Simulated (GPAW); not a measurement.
# SnSe (Fm-3m) in GPAW: notebook

One crystal, SnSe, is run at these levels: r2SCAN, TB-mBJ; tasks: equation of state, single point.

Everything below comes from runs of GPAW 26.7.0. Logs are shortened: lines on timing, memory, paths and dates and some standing lists are left out, and cuts for length are marked. The log counts tension as positive stress, the text compression.

### Step 1. The structure

The structure is cubic, space group Fm-3m (No. 225). The conventional cell has a = 6.020 Å, b = 6.020 Å, c = 6.020 Å, α = 90.00°, β = 90.00°, γ = 90.00°. Around Sn (site symmetry m-3m) lie 6 Se at 3.01 Å. Se (site symmetry m-3m) has 6 Sn at 3.01 Å as nearest neighbours.

Measurements of this composition are mostly on another form, of space group No. 62.

### Step 2. Equation of state, r2SCAN

The input, run.py:

```python
from ase import Atoms
from ase.eos import EquationOfState
from ase.io import Trajectory
from ase.units import GPa
from gpaw import GPAW, PW

atoms = Atoms(['Sn', 'Se'],
              cell=[[0.0, 3.01, 3.01],
                    [3.01, 0.0, 3.01],
                    [3.01, 3.01, 0.0]],
              scaled_positions=[[0.0, 0.0, 0.0],
                                [0.5, 0.5, 0.5]],
              pbc=True)

traj = Trajectory('eos.traj', 'w')
volumes, energies = [], []
for x in [0.94, 0.96, 0.98, 1.0, 1.02, 1.04, 1.06]:
    a = atoms.copy()
    a.set_cell(atoms.cell * x**(1 / 3), scale_atoms=True)
    calc = GPAW(mode=PW(600),
                xc='MGGA_X_R2SCAN+MGGA_C_R2SCAN',
                kpts={'size': (8, 8, 8), 'gamma': True},
                occupations={'name': 'fermi-dirac', 'width': 0.05},
                nbands=19,
                convergence={'density': 1e-05, 'energy': 1e-05},
                maxiter=150,
                txt=f'eos-{x:.2f}.txt')
    a.calc = calc
    energies.append(a.get_potential_energy(force_consistent=True))
    volumes.append(a.get_volume())
    p = -a.get_stress()[:3].mean() / GPa
    calc.write(f'eos-{x:.2f}.gpw')
    traj.write(a)
    print(f'{x:.2f} {volumes[-1]:10.4f} A^3 {energies[-1]:14.6f} eV {p:9.3f} GPa', flush=True)

v0, e0, B = EquationOfState(volumes, energies, eos='birchmurnaghan').fit()
print(f'V0 = {v0:.4f} A^3, E0 = {e0:.6f} eV, B0 = {B / GPa:.2f} GPa')
```

Potentials or basis: GPAW PAW data sets (gpaw-data 1.2.1), pw.

Run with:

```bash
> OMP_NUM_THREADS=1 python run.py
```

The log of the run:

```text
__  _  _
 | _ |_)|_||  |
 |__||  | ||/\| - 26.7.0

Input parameters:
  mode=PW(ecut=600.0),
  convergence={'density': 1e-05, 'energy': 1e-05},
  kpts=MonkhorstPack(size=(8, 8, 8), gamma=True),
  maxiter=150,
  nbands=19,
  occupations=Occupations(name='fermi-dirac', width=0.05),
  xc=XC(name='MGGA_X_R2SCAN+MGGA_C_R2SCAN')

Diagonalizing LCAO Hamiltonian
Converting LCAO to pw mode

                Se

       Sn

Atoms  # Å, Bohr magnetons
|   | symbol |        x |        y |        z |    initial magnetic moments |
|---|--------|----------|----------|----------|-----------------------------|
| 0 |     Sn | 0.000000 | 0.000000 | 0.000000 | ( 0.0000,  0.0000,  0.0000) |
| 1 |     Se | 2.948554 | 2.948554 | 2.948554 | ( 0.0000,  0.0000,  0.0000) |

Unit cell  # Å
| periodic |        x |        y |        z |  lengths |    angles |
|----------|----------|----------|----------|----------|-----------|
|      yes | 0.000000 | 2.948554 | 2.948554 | 4.169885 | 60.000000 |
|      yes | 2.948554 | 0.000000 | 2.948554 | 4.169885 | 60.000000 |
|      yes | 2.948554 | 2.948554 | 0.000000 | 4.169885 | 60.000000 |

Number of symmetries: 48
Symmetry operations  # r_c * U_cc + t_c -> r_c
|    | kind |            matrix            |
|----|------|------------------------------|
|  0 |  σ   |  1, 0, 0,  1, 0,-1,  1,-1, 0 |
|  1 |  C2  |  1, 0, 0,  1,-1, 0,  1, 0,-1 |
|  2 |  E   |  1, 0, 0,  0, 1, 0,  0, 0, 1 |
|  3 |  σ   |  1, 0, 0,  0, 0, 1,  0, 1, 0 |
|  4 |  C4  |  1, 0,-1,  1, 0, 0,  1,-1, 0 |
|  5 |  S6  |  1, 0,-1,  1,-1, 0,  1, 0, 0 |
|  6 |  σ   |  1, 0,-1,  0, 1,-1,  0, 0,-1 |
|  7 |  C3  |  1, 0,-1,  0, 0,-1,  0, 1,-1 |
|  8 |  S6  |  1,-1, 0,  1, 0, 0,  1, 0,-1 |
|  9 |  C4  |  1,-1, 0,  1, 0,-1,  1, 0, 0 |
| 10 |  C3  |  1,-1, 0,  0,-1, 1,  0,-1, 0 |
| 11 |  σ   |  1,-1, 0,  0,-1, 0,  0,-1, 1 |
| 12 |  σ   |  0, 1, 0,  1, 0, 0,  0, 0, 1 |
| 13 |  C4  |  0, 1, 0,  0, 1,-1, -1, 1, 0 |
| 14 |  C3  |  0, 1, 0,  0, 0, 1,  1, 0, 0 |
| 15 |  S6  |  0, 1, 0, -1, 1, 0,  0, 1,-1 |
| 16 |  C2  |  0, 1,-1,  1, 0,-1,  0, 0,-1 |
| 17 |  σ   |  0, 1,-1,  0, 1, 0, -1, 1, 0 |
| 18 |  S4  |  0, 1,-1,  0, 0,-1,  1, 0,-1 |
| 19 |  C4  |  0, 1,-1, -1, 1, 0,  0, 1, 0 |
| 20 |  C3  |  0, 0, 1,  1, 0, 0,  0, 1, 0 |
| 21 |  σ   |  0, 0, 1,  0, 1, 0,  1, 0, 0 |
| 22 |  S6  |  0, 0, 1,  0,-1, 1, -1, 0, 1 |
| 23 |  C4  |  0, 0, 1, -1, 0, 1,  0,-1, 1 |
| 24 |  S4  |  0, 0,-1,  1, 0,-1,  0, 1,-1 |
| 25 |  C3  |  0, 0,-1,  0, 1,-1,  1, 0,-1 |
| 26 |  C2  |  0, 0,-1,  0,-1, 0, -1, 0, 0 |
| 27 |  S6  |  0, 0,-1, -1, 0, 0,  0,-1, 0 |
| 28 |  S4  |  0,-1, 1,  1,-1, 0,  0,-1, 0 |
| 29 |  C4  |  0,-1, 1,  0, 0, 1, -1, 0, 1 |
| 30 |  C2  |  0,-1, 1,  0,-1, 0,  1,-1, 0 |
| 31 |  σ   |  0,-1, 1, -1, 0, 1,  0, 0, 1 |
| 32 |  C3  |  0,-1, 0,  1,-1, 0,  0,-1, 1 |
| 33 |  S6  |  0,-1, 0,  0, 0,-1, -1, 0, 0 |
| 34 |  S4  |  0,-1, 0,  0,-1, 1,  1,-1, 0 |
| 35 |  C2  |  0,-1, 0, -1, 0, 0,  0, 0,-1 |
| 36 |  C2  | -1, 1, 0,  0, 1, 0,  0, 1,-1 |
| 37 |  S6  | -1, 1, 0,  0, 1,-1,  0, 1, 0 |
| 38 |  S4  | -1, 1, 0, -1, 0, 1, -1, 0, 0 |
| 39 |  C3  | -1, 1, 0, -1, 0, 0, -1, 0, 1 |
| 40 |  S6  | -1, 0, 1,  0, 0, 1,  0,-1, 1 |
| 41 |  C2  | -1, 0, 1,  0,-1, 1,  0, 0, 1 |
| 42 |  C3  | -1, 0, 1, -1, 1, 0, -1, 0, 0 |
| 43 |  S4  | -1, 0, 1, -1, 0, 0, -1, 1, 0 |
| 44 |  C2  | -1, 0, 0,  0, 0,-1,  0,-1, 0 |
| 45 |  i   | -1, 0, 0,  0,-1, 0,  0, 0,-1 |
| 46 |  σ   | -1, 0, 0, -1, 1, 0, -1, 0, 1 |
| 47 |  C2  | -1, 0, 0, -1, 0, 1, -1, 1, 0 |

BZ-sampling:
[... 65 lines left out ...]
    |    s |        |      16.674 |    1.201 |
    |    p |        |      23.515 |    1.270 |
    |    d |        |       1.367 |    1.185 |

    Using partial waves for Sn as LCAO basis

  Se:
    name:    Selenium
    Z:       34.0
    valence: 6
    core:    28
    charge:  0.0  # [|e|]
    compensation charges:
      type: gauss
      rc: 0.27  # [Å]
      lmax: 2
    cutoffs:
      filter: 1.77  # [Å]
      core: 2.67  # [Å]
    projectors
    | kind |    occ | energy [eV] | rcut [Å] |
    |------|--------|-------------|----------|
    |   4s |  2.000 |     -17.277 |    0.847 |
    |   4p |  4.000 |      -6.512 |    1.005 |
    |    s |        |       9.935 |    0.847 |
    |    p |        |      20.699 |    1.005 |
    |    d |        |       0.000 |    0.847 |

    Using partial waves for Se as LCAO basis

Reference energy: -234114.225438  # eV

eigensolver:
  PPCG
  Converge bands: occupied
  niter=2

density mixing:
  MSR1-Mixer
  Pratt-step length: 0.05
  Maximum mixing coefficient: 0.75
  Old densities: 10
  SVD Regularization: 0.005
  Good broyden scale: 1.0
  Trust region scale: 1.0
  Backstep threshold: 4.0
  History deletion threshold: 6.0
  Fourier metric: weight=20.0, sigma=0.015

occupation numbers:
  Fermi-Dirac:
    width: 0.0500  # eV

poisson solver:
  ecut: 4800.0  # eV

xc functional:
  name: MGGA_X_R2SCAN+MGGA_C_R2SCAN with 2 nearest neighbor stencil

convergence criteria:
[... 6 lines left out ...]
|iter     | |      energy | eigst |  dens |
|---------|-|-------------|-------|-------|
|iter:   1| |  -34.982173 | -0.12 |       |
|iter:   2| |  -32.224338 | -1.17 | -1.35 |
|iter:   3| |-10092201.953822 | +6.48 | -1.33 |
|iter:   4| |   -6.728272 | +1.69 | +2.47 |
|iter:   5| |  -32.223291 | +0.94 | -0.56 |
|iter:   6| |  -32.157048 | -1.23 | -1.40 |
|iter:   7| |  -32.153916 | -3.03 | -1.88 |
|iter:   8| |  -32.145262 | -3.13 | -1.98 |
|iter:   9| |  -32.146496 | -4.09 | -2.39 |
|iter:  10| |  -32.144495 | -4.54 | -2.33 |
|iter:  11| |  -32.143996 | -4.80 | -2.62 |
|iter:  12| |  -32.143878 | -5.32 | -2.92 |
|iter:  13| |  -32.143846c| -5.58 | -3.25 |
|iter:  14| |  -32.143846c| -7.45c| -4.35 |
|iter:  15| |  -32.143846c| -7.86c| -4.88 |
|iter:  16| |  -32.143846c| -8.47c| -5.71c|

Converged in 16 steps
Energy contributions relative to reference atoms: (reference = -234114.225438)

Energy contributions:
  Kinetic:          19.375271
  Coulomb:         -18.179634
  Zero:             -0.232877
  External:          0.000000
  Xc:              -33.106593
  Entropy:          -0.000025
  Spinorbit:         0.000000
  ----------------------------
  Free energy:     -32.143859
  Extrapolated:    -32.143846

dipole moment: (-19.903665, -19.903665, -19.903665)  # |e|*Ang

Fermi level: 7.208
Eigenvalues  # (at kpt = [0.000, 0.000, 0.000])
| band index |      eig [eV] | occ [0-2] |
|------------|---------------|-----------|
|          0 |       -15.646 |     2.000 |
|        ... |               |           |
|          2 |       -15.635 |     2.000 |
|          3 |       -15.635 |     2.000 |
|          4 |       -15.635 |     2.000 |
|          5 |        -8.247 |     2.000 |
|          6 |         1.926 |     2.000 |
|          7 |         4.090 |     2.000 |
[... 9 lines left out ...]
|         17 |        15.321 |     0.000 |
|         18 |        15.416 |     0.000 |

Gap: 0.723 eV
Transition (v -> c):
  (s=0, k=28, n=9, [0.50, 0.50, 0.50]) -> (s=0, k=23, n=10, [0.50, 0.38, 0.38])
Direct/indirect transitions are different
Direct gap: 0.770 eV
Transition at: (s=0, k=28, n=9, [0.50, 0.50, 0.50])

Stress tensor  # eV/Ang^3
|         x |         y |         z |
|-----------|-----------|-----------|
| -0.021811 | -0.000000 |  0.000000 |
| -0.000000 | -0.021811 |  0.000000 |
|  0.000000 |  0.000000 | -0.021811 |

# Writing to eos-0.94.gpw (mode='')
```

It took 7.6 min on 1 thread of Arm Neoverse V2, shared host; peak memory 1.1 GiB.

Results:

```
Equilibrium volume : 27.18 Å³/atom (rough: see the caveat)
Bulk modulus       : 53 GPa (rough)
```

Energy against volume, from the lowest point:
```csv
volume (Å³/atom),energy (meV/atom)
25.635,16.06
26.180,6.44
26.725,1.25
27.271,0.00
27.816,2.38
28.362,7.98
28.907,16.46
```

Caveat: the PAW data sets were made with another functional, which shifts forces and pressure a little.

### Step 3. Single point, TB-mBJ

The input, run.py:

```python
from ase import Atoms
from ase.dft.bandgap import bandgap
from ase.io import write
from gpaw import GPAW, PW

atoms = Atoms(['Sn', 'Se'],
              cell=[[0.0, 3.01, 3.01],
                    [3.01, 0.0, 3.01],
                    [3.01, 3.01, 0.0]],
              scaled_positions=[[0.0, 0.0, 0.0],
                                [0.5, 0.5, 0.5]],
              pbc=True)

calc = GPAW(mode=PW(600),
            xc='TB09',
            kpts={'size': (8, 8, 8), 'gamma': True},
            occupations={'name': 'fermi-dirac', 'width': 0.05},
            nbands=19,
            convergence={'density': 1e-05, 'energy': 1e-05},
            eigensolver='cg',
            maxiter=150,
            txt='gpaw.txt')
atoms.calc = calc
energy = atoms.get_potential_energy()
calc.write('gs.gpw')
write('result.traj', atoms)
print('Fermi level:', round(calc.get_fermi_level(), 4), 'eV')
print(f'Gap: {bandgap(calc)[0]:.4f} eV, direct: {bandgap(calc, direct=True)[0]:.4f} eV')
```

Potentials or basis: GPAW PAW data sets for LDA (gpaw-data 1.2.1), pw.

Run with:

```bash
> OMP_NUM_THREADS=1 python run.py
```

It took 49 s on 1 thread of Arm Neoverse V2, shared host; peak memory 0.3 GiB.

The run converged. Its results:

| Item | Value |
| --- | --- |
| Band gap on the k mesh | 0.27 eV, direct |

Levels at points of the mesh, in eV from the valence-band top:
| k point | band 6 | band 7 | band 8 | band 9 | band 10 | band 11 | band 12 | band 13 | band 14 | band 15 |
| --- | --- | --- | --- | --- | --- | --- | --- | --- | --- | --- |
| (0.00, 0.00, 0.00) | -14.30 | -5.05 | -2.80 | -2.80 | -2.80 | 4.23 | 4.23 | 4.23 | 5.49 | 5.49 |
| (0.50, 0.50, 0.00) | -13.12 | -6.09 | -5.89 | -4.16 | -4.16 | 2.88 | 5.24 | 5.24 | 5.89 | 9.61 |
| (0.50, 0.50, 0.50) | -13.40 | -8.29 | -2.60 | -2.60 | 0.00 | 0.27 | 1.02 | 1.02 | 8.36 | 9.73 |

Caveat: a model potential gives levels but no total energy; the PAW data sets were made with another functional, which shifts forces and pressure a little; spin-orbit coupling is left out, which moves the levels of the heavy elements.
